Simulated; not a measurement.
**MnAu: what the smearing changes**

An exercise on one series of results from a longer session: the logs are not shown, and one member is left open.

Method: DFT, r2SCAN, all-electron LAPW, scalar-relativistic.

1 further run of the same task is left out (set aside as unsound or not needed).

**The system as given**

The structure is cubic, space group Pm-3m (No. 221). Conventional cell: a = 3.208 Å, b = 3.208 Å, c = 3.208 Å, α = 90.00°, β = 90.00°, γ = 90.00°. Around Mn (site symmetry m-3m) lie 8 Au at 2.78 Å. Around Au (site symmetry m-3m) lie 8 Mn at 2.78 Å.

As a file:

```
CELL_PARAMETERS angstrom
3.20776 0.00000 0.00000
0.00000 3.20776 0.00000
0.00000 0.00000 3.20776
ATOMIC_POSITIONS crystal
Mn 0.50000 0.50000 0.50000
Au 0.00000 0.00000 0.00000
```

The cell is one relaxed in the Materials Project, used as it stands.

Atoms are numbered in the order of the input: Mn1, Au2.

Set-up of the first run:

input.yaml reads:

```yaml
crystal:
  lattice:
    - [3.20775807, 0.0, 0.0]
    - [0.0, 3.20775807, 0.0]
    - [0.0, 0.0, 3.20775807]
  atoms:
    - { symbol: Mn, position: [0.5, 0.5, 0.5], spin: 4.0 }
    - { symbol: Au, position: [0.0, 0.0, 0.0] }
magnetization:
  spin_polarized: true
kpoints:
  mp_grid: { grid: [13, 13, 13] }
scf:
  occupations: { method: cold, width: 0.15 }
hamiltonian:
  xc: r2scan
  pseudopotentials: { kind: all_electron, lapw: { basis_error: 0.001 } }
output:
  forces: true
  stress: true
  eigenvalues: true
```

Started as:

```bash
$ dft run input.yaml --threads 1 --pin off --max-ram 3072MiB --backend cpu --events-out ev --progress --plain --runs-dir out
```

Steps of the session up to this table: With cold smearing of 0.15 eV; With Gaussian smearing of 0.05 eV; With Fermi–Dirac smearing of 0.01 eV; With Fermi–Dirac smearing of 0.15 eV; With tetrahedron filling.

One table of the session follows, with a row left open; its other results are not shown here.

```
                       smearing  energy from the first row (meV/atom)
       cold smearing of 0.15 eV                                  0.00
   Gaussian smearing of 0.05 eV                                  0.09
Fermi–Dirac smearing of 0.01 eV                                  0.05
Fermi–Dirac smearing of 0.15 eV                                     ?
            tetrahedron filling                                 -0.56
```

Estimate the missing values for Fermi–Dirac smearing of 0.15 eV.

The run gave: energy from the first row (meV/atom): -0.30. In the column «energy from the first row (meV/atom)» it lies between tetrahedron filling (-0.56) and cold smearing of 0.15 eV (0.00).

Energies are those extrapolated to zero smearing.

Caveats from the session: Other magnetic orders may lie lower; this is the state that the run reached. Warnings in the runs' records: stability check not made, band table not solved further, tetrahedron derivatives may miss energy slope.

Timing: 5 timed runs behind this (inputs of 2 atoms) took 67 to 72 s of wall time each (median 68 s), on one thread (processor not recorded). The program was a development build.
